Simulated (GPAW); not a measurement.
A run of GPAW 26.7.0:

File run.py:

```python
from ase import Atoms
from ase.filters import FrechetCellFilter
from ase.io import write
from ase.optimize import BFGS
from gpaw import GPAW, PW, setup_paths

setup_paths.insert(0, '.')

atoms = Atoms(['Cu', 'F', 'F'],
              cell=[[3.747011, 0.0, 0.0],
                    [0.0, 3.747011, 0.0],
                    [0.0, 0.0, 3.607305]],
              scaled_positions=[[0.0, 0.0, 0.0],
                                [0.0, 0.5, 0.0],
                                [0.5, 0.0, 0.0]],
              pbc=True)

calc = GPAW(mode=PW(800),
            xc='PBEsol',
            kpts={'size': (5, 5, 6), 'gamma': True},
            occupations={'name': 'fermi-dirac', 'width': 0.05},
            nbands=25,
            convergence={'density': 1e-05, 'forces': 0.0001},
            maxiter=150,
            txt='gpaw.txt')
atoms.calc = calc
opt = BFGS(FrechetCellFilter(atoms), trajectory='relax.traj', logfile='-')
done = opt.run(fmax=0.02, steps=60)
calc.write('gs.gpw')
write('result.traj', atoms)
print('Converged:', done)
print('Cell:', atoms.cell.cellpar().round(4))
print('Volume:', round(atoms.get_volume(), 4))
print(atoms.get_scaled_positions().round(5))
```

Potentials or basis: PAW data sets generated in the run's folder for this functional, pw.

The run is started by

```console
$ gpaw-setup -f PBEsol Cu F
$ OMP_NUM_THREADS=1 python run.py
```

Hardware: 1 thread of Intel(R) Xeon(R) Platinum 8375C CPU @ 2.90GHz (Ice Lake), with other jobs on the host.

Task: Estimate the wall time of this run.

Result: Wall time 2.5 min on 1 thread of Intel(R) Xeon(R) Platinum 8375C CPU @ 2.90GHz (Ice Lake) (shared host), peak memory 0.29 GiB. Counts: scf iterations 103, plane waves 2640, bands 25, k points 24, ion steps 10.
